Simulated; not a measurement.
ZnO: what symmetry allows forces and stress to be

```
Zn O
1.0
     3.19840    0.00000    0.00000
    -1.59920    2.90598    0.07022
     0.00000    0.17584    7.45110
Zn O
2 2
Cartesian
  0.0000 0.2487 5.8616
  0.0000 -0.2652 1.8696
  0.0000 1.9848 1.8240
  1.5992 1.2893 5.4172
```

Level of theory: DFT PBE, scalar-relativistic, plane waves, PAW.

Cutoff 420 eV; k points 9×9×4 on the computed 4-atom cell (Γ-centred); Gaussian smearing, width 0.02 eV; no spin polarisation.

This distorted cell has space group Cm, with 2 operations.

Without a calculation: in which directions can each atom feel a force?

A force must be left unchanged by every operation that keeps its atom in place, so it lies in the space that those operations leave fixed. Atoms that the group maps onto each other feel forces of one size.
```csv
atom,site symmetry,operations at the site,equivalent to atom,allowed force (Cartesian)
Zn1,m,2,1,"in the plane normal to (1.00, 0.00, 0.00)"
Zn2,m,2,2,"in the plane normal to (1.00, 0.00, 0.00)"
O3,m,2,3,"in the plane normal to (1.00, 0.00, 0.00)"
O4,m,2,4,"in the plane normal to (1.00, 0.00, 0.00)"
```

That leaves 8 independent force components of 12, tied by 2 conditions that the forces sum to zero, so 6 remain. A relaxation in this cell that keeps the symmetry moves the atoms in these directions alone.

And the stress tensor?

It must be invariant under the point group, which leaves 4 independent components: xz, xy vanish.

Do the computed values obey this?

Yes. Forces (eV/Å):
```
Zn1  0.000  0.172 -1.196
Zn2  0.000  1.909  0.271
O3   0.000 -1.926 -0.281
O4   0.000 -0.155  1.207
```

Stress (GPa, compression positive, xx yy zz yz xz xy): 14.41 -5.36 -1.87 0.63 0.00 0.00. The program imposes the same operations on density, forces and stress, so this confirms the analysis and is no independent test of the calculation.

 The cell holds layers, and where no dispersion correction was added their binding is poorly described.

This form isn't the usual stable structure of the compound.

Cost: the PBE single point behind this (4 atoms in its input) took 30 s on one thread (processor not recorded). The command was `dft run input.yaml --threads 1 --pin off --max-ram 1331MiB --backend cpu --events-out ev --progress --plain --runs-dir out`. The program was a development build.
